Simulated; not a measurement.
Mg3As2 (space group P-3m1) relaxed with several functionals (plane waves to 420 eV, scalar-relativistic PAW, no spin-orbit coupling, symmetry kept). The database cell has 21.22 Å³/atom; its temperature or method isn't stated, so the comparison with it is no error of the functional. No moments.

```tsv
functional	conventional cell	V (Å³/atom)	against the database cell (%)	gap on mesh (eV)	largest moment (μB)
PBE	a = 4.296 Å, b = 4.296 Å, c = 6.765 Å, α = 90.00°, β = 90.00°, γ = 120.00°	21.62	1.9	0.86	0.00
LDA	a = 4.212 Å, b = 4.212 Å, c = 6.615 Å, α = 90.00°, β = 90.00°, γ = 120.00°	20.32	-4.2	0.88	0.00
PBE+D3(BJ)	a = 4.230 Å, b = 4.230 Å, c = 6.634 Å, α = 90.00°, β = 90.00°, γ = 120.00°	20.56	-3.1	0.94	0.00
```

Run times: 3 of the runs behind this (inputs of 5 atoms) took 41 to 50 s of wall time each, on one thread of Arm Neoverse V1. The hosts were shared with other jobs. The program was a development build.
